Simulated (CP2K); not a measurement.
# C in CP2K: work function with PBE

Aim: the work function of C with PBE.

Everything below comes from runs of CP2K 2026.2. Logs are shortened: lines on timing, memory, paths and dates and some standing lists are left out, and cuts for length are marked.

### 1 The cell of the first run

The cell holds a slab with vacuum, 8 atoms: a = 2.460 Å, b = 2.460 Å, c = 29.517 Å, α = 90.00°, β = 90.00°, γ = 120.00°.

### 2 Work function, PBE (the (0 0 1) slab of C, cut from the database cell, not relaxed)

c_workfunction.inp

```
&GLOBAL
  PROJECT c_workfunction
  RUN_TYPE ENERGY_FORCE
  PRINT_LEVEL LOW
&END GLOBAL
&FORCE_EVAL
  METHOD QS
  &DFT
    BASIS_SET_FILE_NAME BASIS_MOLOPT_UZH
    POTENTIAL_FILE_NAME POTENTIAL_UZH
    &MGRID
      CUTOFF 450
      REL_CUTOFF 60
      NGRIDS 4
    &END MGRID
    &QS
      METHOD GPW
      EPS_DEFAULT 1.0E-10
    &END QS
    &KPOINTS
      SCHEME MONKHORST-PACK 12 12 1
      GAMMA_CENTERED T
      SYMMETRY T
      SYMMETRY_BACKEND SPGLIB
    &END KPOINTS
    &SCF
      SCF_GUESS ATOMIC
      EPS_SCF 1.0E-6
      MAX_SCF 100
      ADDED_MOS 22
      CHOLESKY OFF
      EPS_EIGVAL 1.0E-7
      &DIAGONALIZATION ON
        ALGORITHM STANDARD
      &END DIAGONALIZATION
      &MIXING ON
        METHOD BROYDEN_MIXING
        ALPHA 0.2
        BETA 1.5
        NBUFFER 8
      &END MIXING
      &SMEAR ON
        METHOD FERMI_DIRAC
        ELECTRONIC_TEMPERATURE 580.23
      &END SMEAR
    &END SCF
    &XC
      &XC_FUNCTIONAL PBE
      &END XC_FUNCTIONAL
    &END XC
    &PRINT
      &KPOINTS ON
      &END KPOINTS
      &MULLIKEN ON
      &END MULLIKEN
      &MO ON
        ENERGIES T
        OCCUPATION_NUMBERS T
        &EACH
          QS_SCF 0
        &END EACH
        ADD_LAST NUMERIC
      &END MO
      &LOWDIN ON
      &END LOWDIN
      &HIRSHFELD ON
        SHAPE_FUNCTION DENSITY
      &END HIRSHFELD
      &E_DENSITY_CUBE ON
        STRIDE 1
      &END E_DENSITY_CUBE
      &V_HARTREE_CUBE ON
        STRIDE 1
      &END V_HARTREE_CUBE
      &ELF_CUBE ON
        STRIDE 1
      &END ELF_CUBE
    &END PRINT
  &END DFT
  &SUBSYS
    &CELL
      A 2.4599989204 0.0000000000 0.0000000000
      B -1.2299994602 2.1304215583 0.0000000000
      C 0.0000000000 0.0000000000 29.5173000000
      PERIODIC XYZ
    &END CELL
    &COORD
      SCALED
      C   0.0000000000 0.0000000000 0.2540882804
      C   0.6666666667 0.3333333333 0.2544660250
      C   0.6666666667 0.3333333333 0.3677893981
      C   0.3333333334 0.6666666667 0.3681671427
      C   0.6666666667 0.3333333333 0.6318328573
      C   0.3333333334 0.6666666667 0.6322106019
      C   0.3333333334 0.6666666667 0.7455339750
      C   0.0000000000 0.0000000000 0.7459117196
    &END COORD
    &KIND C
      BASIS_SET TZVP-MOLOPT-PBE-GTH-q4
      POTENTIAL GTH-PBE-q4
    &END KIND
    &PRINT
      &ATOMIC_COORDINATES ON
      &END ATOMIC_COORDINATES
      &CELL ON
      &END CELL
    &END PRINT
  &END SUBSYS
  &PRINT
    &FORCES ON
    &END FORCES
  &END PRINT
&END FORCE_EVAL
```

Potentials or basis: POTENTIAL_UZH C GTH-PBE-q4; TZVP-MOLOPT-PBE-GTH basis.

Run with:

```sh
$ OMP_NUM_THREADS=1 mpirun -n 2 cp2k.psmp -i c_workfunction.inp -o c_workfunction.out
```

c_workfunction.out:

```text

 CP2K| version string:                                       CP2K version 2026.2
 CP2K| Input file name                                        c_workfunction.inp

 GLOBAL| Force Environment number                                              1
 GLOBAL| Basis set file name                                    BASIS_MOLOPT_UZH
 GLOBAL| Potential file name                                       POTENTIAL_UZH
 GLOBAL| MM Potential file name                                     MM_POTENTIAL
 GLOBAL| Coordinate file name                                      __STD_INPUT__
 GLOBAL| Method name                                                        CP2K
 GLOBAL| Project name                                             c_workfunction
 GLOBAL| Run type                                                   ENERGY_FORCE
 GLOBAL| FFT library                                                       FFTW3
 GLOBAL| Diagonalization library                                       ScaLAPACK
 GLOBAL| Cholesky decomposition library                                ScaLAPACK
 GLOBAL| DGEMM library                                                      BLAS
 GLOBAL| Direct generalized diagonalization requested                          F
 GLOBAL| Matrix multiplication library                                 ScaLAPACK
 GLOBAL| Global print level                                                  LOW
 GLOBAL| Total number of message passing processes                             2
 GLOBAL| Number of threads for this process                                    1
 GLOBAL| CPU model name                          Intel(R) Xeon(R) Platinum 8488C

 CELL| Volume [angstrom^3]:                                           154.695291
 CELL| Vector a [angstrom]:       2.460     0.000     0.000   |a| =     2.459999
 CELL| Vector b [angstrom]:      -1.230     2.130     0.000   |b| =     2.459999
 CELL| Vector c [angstrom]:       0.000     0.000    29.517   |c| =    29.517300
 CELL| Angle (b,c), alpha [degree]:                                    90.000000
 CELL| Angle (a,c), beta  [degree]:                                    90.000000
 CELL| Angle (a,b), gamma [degree]:                                   120.000000
 CELL| Numerically orthorhombic:                                              NO
 CELL| Periodicity                                                           XYZ

 CELL_REF| Volume [angstrom^3]:                                       154.695291
 CELL_REF| Vector a [angstrom     2.460     0.000     0.000   |a| =     2.459999
 CELL_REF| Vector b [angstrom    -1.230     2.130     0.000   |b| =     2.459999
 CELL_REF| Vector c [angstrom     0.000     0.000    29.517   |c| =    29.517300
 CELL_REF| Angle (b,c), alpha [degree]:                                90.000000
 CELL_REF| Angle (a,c), beta  [degree]:                                90.000000
 CELL_REF| Angle (a,b), gamma [degree]:                               120.000000
 CELL_REF| Numerically orthorhombic:                                          NO
 CELL_REF| Periodicity                                                       XYZ
[... 160 lines left out ...]
 MO|      1              -0.504073             -13.716535               2.000000
 MO|      2              -0.504073             -13.716535               2.000000
 MO|      3              -0.502126             -13.663555               2.000000
 MO|      4              -0.502126             -13.663554               2.000000
 MO|      5              -0.467618             -12.724532               2.000000
 MO|      6              -0.467618             -12.724531               2.000000
[... 612 lines left out ...]
 MO|     37               0.585143              15.922555               0.000000
 MO|     38               0.585144              15.922572               0.000000
 MO| Sum:                                                              32.000000
 MO| E(Fermi):            0.010275 a.u.          0.279585 eV
 MO| Band gap:            0.479272 a.u.         13.041664 eV

 [... the levels of further k-points ...]

 The electron density is written in Cube    file format to the file:

 c_workfunction-ELECTRON_DENSITY-1_0.cube

 !-----------------------------------------------------------------------------!
                     Mulliken Population Analysis

 #  Atom  Element  Kind  Atomic population                           Net charge
       1     C        1          3.997027                              0.002973
       2     C        1          4.002973                             -0.002973
       3     C        1          4.003032                             -0.003032
       4     C        1          3.996968                              0.003032
       5     C        1          3.996968                              0.003032
       6     C        1          4.003032                             -0.003032
       7     C        1          4.002973                             -0.002973
       8     C        1          3.997027                              0.002973
 # Total charge                             32.000000                  0.000000

 !-----------------------------------------------------------------------------!

 !-----------------------------------------------------------------------------!
                           Hirshfeld Charges

  #Atom  Element  Kind  Ref Charge     Population                    Net charge
      1       C      1       4.000          4.000                        -0.000
      2       C      1       4.000          4.000                         0.000
      3       C      1       4.000          4.000                         0.000
      4       C      1       4.000          4.000                        -0.000
      5       C      1       4.000          4.000                        -0.000
      6       C      1       4.000          4.000                         0.000
      7       C      1       4.000          4.000                         0.000
      8       C      1       4.000          4.000                        -0.000

  Total Charge                                                           -0.000
 !-----------------------------------------------------------------------------!

 LOWDIN POPULATION ANALYSIS

 #  Atom  Element  Kind  Atomic population                           Net charge
       1     C        1          4.000412                             -0.000412
       2     C        1          3.999589                              0.000411
       3     C        1          3.999587                              0.000413
       4     C        1          4.000412                             -0.000412
       5     C        1          4.000412                             -0.000412
       6     C        1          3.999587                              0.000413
       7     C        1          3.999589                              0.000411
       8     C        1          4.000412                             -0.000412
 # Total charge                             32.000000                  0.000000

               ----- ELF is computed on the real space grid -----

 ELF is written in Cube    file format to the file:

 c_workfunction-ELF_S1-1_0.cube

 ENERGY| Total FORCE_EVAL ( QS ) energy [hartree]            -45.553018915616605

 FORCES| Atomic forces [hartree/bohr]
 FORCES|   Atom     x               y               z               |f|
 FORCES|      1  2.43181040E-09  2.05742509E-09  2.21565856E-03   2.21565856E-03
 FORCES|      2 -3.04713482E-08  1.49829784E-08 -4.39597060E-03   4.39597060E-03
 FORCES|      3 -4.59531906E-08  2.94626976E-08  4.39599240E-03   4.39599240E-03
 FORCES|      4  4.59578162E-08 -3.03141804E-08 -2.20068001E-03   2.20068001E-03
 FORCES|      5 -4.59575392E-08  3.03141665E-08  2.20068003E-03   2.20068003E-03
 FORCES|      6  4.59534875E-08 -2.94627100E-08 -4.39599245E-03   4.39599245E-03
 FORCES|      7  3.02114538E-08 -1.49721104E-08  4.39597065E-03   4.39597065E-03
 FORCES|      8 -2.17238656E-09 -2.06827407E-09 -2.21565858E-03   2.21565858E-03
 FORCES| Sum     1.03376748E-13 -7.36032203E-15 -1.64139535E-14
 FORCES| Total atomic force                                       1.04930188E-13
```

Run time: 68 s. Hardware: 2 MPI ranks of Intel Xeon Platinum 8488C (Sapphire Rapids), shared host.

What came out:

- Free energy: -1239.5607 eV
- Largest force: 0.226 eV/Å
- Band gap on the k mesh: none (metal or under the smearing width)
- Work function: 4.32 eV
- Work function of the upper face: 4.32 eV
- Work function of the lower face: 4.32 eV

Forces in eV/Å, atoms in the order of the input:
```
C    0.000  0.000  0.114
C    0.000  0.000 -0.226
C    0.000  0.000  0.226
C    0.000  0.000 -0.113
C    0.000  0.000  0.113
C    0.000  0.000 -0.226
C    0.000  0.000  0.226
C    0.000  0.000 -0.114
```

Levels at points of the mesh, in eV from the Fermi level:
| k point | band 12 | band 13 | band 14 | band 15 | band 16 | band 17 | band 18 | band 19 | band 20 | band 21 |
| --- | --- | --- | --- | --- | --- | --- | --- | --- | --- | --- |
| (0.00, 0.00, 0.00) | -3.15 | -3.14 | -3.14 | -3.14 | -3.14 | 6.74 | 6.74 | 7.63 | 7.65 | 8.47 |
| (0.00, 0.50, 0.00) | -6.56 | -2.59 | -2.59 | -2.22 | -2.22 | 1.61 | 1.62 | 1.94 | 1.94 | 7.99 |

Caveat: the basis of atomic orbitals isn't converged, which shifts pressures, moduli and gaps.
